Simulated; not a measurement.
BaHCl:

```
CELL_PARAMETERS angstrom
4.40800 0.00000 0.00000
0.00000 4.40800 0.00000
0.00000 0.00000 7.20200
ATOMIC_POSITIONS crystal
Ba 0.50000 0.00000 0.78500
Ba 0.00000 0.50000 0.21500
Cl 0.50000 0.00000 0.35000
Cl 0.00000 0.50000 0.65000
H 0.50000 0.50000 0.00000
H 0.00000 0.00000 0.00000
```

Base run:

- Program: an electronic-structure code
- Functional: LDA
- Potentials or basis: all-electron LAPW, scalar-relativistic
- Cutoff: 135 eV (chosen from the basis error)
- Basis error allowed: 0.002 eV/atom
- k mesh: 6 × 6 × 4
- Occupations: fermi-dirac, width 0.05 eV
- Spin: no spin polarisation

Its results: band gap on the k mesh 2.99 eV, direct; pressure -3.1 GPa; largest force 0.214 eV/Å.

**Question.** The run is repeated on the same cell with these changes: functional from LDA to r2SCAN. What comes out?

**Answer.** Band gap on the k mesh 3.65 eV, direct; pressure 0.1 GPa; largest force 0.367 eV/Å.

r2SCAN gives the wider gap, since meta-GGAs in the generalised Kohn-Sham scheme recover part of the derivative discontinuity.

Caveats: spin-orbit coupling is left out, which moves the levels of the heavy elements.

Wall time of the runs with 6 atoms in the input: LDA band structure, 20 s; r2SCAN band structure, 24 s. They ran on 4 threads of Intel Xeon at 2.5 GHz (Skylake/Cascade Lake). This isn't a like-for-like benchmark. The hosts were shared with other jobs. The program was a development build.
